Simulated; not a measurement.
**Structures of BaC2: which is lowest?**

Plane-wave DFT with scalar-relativistic PAW potentials, cutoff 420 eV, Γ-centred meshes chosen by cell and gap, Gaussian smearing with energies taken to zero width. Every cell was relaxed (cell and atoms) in a run of its own, within the symmetry of its start. Functional: PBE.

Relaxed structures (starts from databases or built by putting these elements on another compound's sites):
A. R3m, 3 atoms in the computed cell, a = 4.855 Å, c = 13.652 Å; sites (symmetry × multiplicity) Ba 3m × 3, C 3m × 3 + 3m × 3; start: built
B. I4/mmm, 3 atoms in the computed cell, a = 4.392 Å, c = 7.237 Å; sites (symmetry × multiplicity) Ba 4/mmm × 2, C 4mm × 4; start: built

Question: Rank them by energy. Could pressure change the order?

Answer:
```tsv
structure	group	E − E(lowest) (meV/atom)	V (Å³/atom)	gap on mesh (eV)
B	I4/mmm	0.0	23.27	1.63
A	R3m	153	30.97	3.17
```

B is lowest, 153 meV/atom under A. The lowest is also the densest of these, so pressure wouldn't bring one of the others in at first order. Other structures may lie lower than all of these, and vibrations aren't counted.

Spin-orbit coupling is left out, which matters for the bands of heavy elements.

Of two timed runs behind this (PBE cell relaxation; inputs of 3 atoms), the shorter took 26 s of wall time and the longer 48 s, on one thread of Arm Neoverse V1 (where recorded). Some hosts were shared, so the times are rough. The program was a development build.
